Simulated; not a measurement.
Input of a run:

Contents of input.yaml:

```yaml
crystal:
  lattice:
    - [2.074, -5.74, 0.0]
    - [2.074, 5.74, 0.0]
    - [0.0, 0.0, 4.177]
  atoms:
    - { symbol: Sn, position: [0.12, 0.88, 0.75] }
    - { symbol: Sn, position: [0.88, 0.12, 0.25] }
    - { symbol: S, position: [0.349, 0.651, 0.75] }
    - { symbol: S, position: [0.651, 0.349, 0.25] }
hamiltonian:
  xc: pbesol
  pseudopotentials: { kind: paw }
kpoints:
  mp_grid: { grid: [7, 7, 7] }
scf:
  occupations: { method: fermi_dirac, width: 0.05 }
output:
  forces: true
  stress: true
relax:
  f_tol: 0.01
  max_steps: 40
  cell: { stress_tol: 0.05 }
```

Potentials or basis: built-in PAW.

Launch:

```sh
$ dft run input.yaml --threads 2 --pin off --max-ram 5632MiB --backend cpu --events-out ev --progress --plain --runs-dir out
```

Task: Predict the relaxed cell.

Result: a = 6.006 Å, b = 6.006 Å, c = 4.038 Å, α = 90.00°, β = 90.00°, γ = 140.71°.

Task: What does it give for the relaxed volume?

Result: 23.06 Å³/atom.

Task: Estimate the space group after relaxing (to 0.05 Å).

Result: Cmcm (No. 63).

The path:
```
step  energy change (eV)  largest force (eV/Å)  volume (Å³)
   1              0.0000                0.4910        99.45
   2             -0.1189                0.0898        93.80
   3             -0.1255                0.0254        92.03
   4             -0.1256                0.0115        92.30
   5             -0.1257                0.0017        92.25
   6             -0.1245                0.0013        92.25
```

Caveat: the plane-wave basis is chosen anew once the cell has moved, so the energies of steps on either side of that aren't comparable; the PAW data sets come from PBE, with cores solved anew for the run's functional, which leaves a small shift of forces and pressure.

Timing: the PBEsol cell relaxation behind this (4 atoms in its input) took 65 s (wall time) on 2 threads of AMD EPYC (Zen 3), with a peak memory of 0.5 GiB. The host was shared, and the program was a development build.
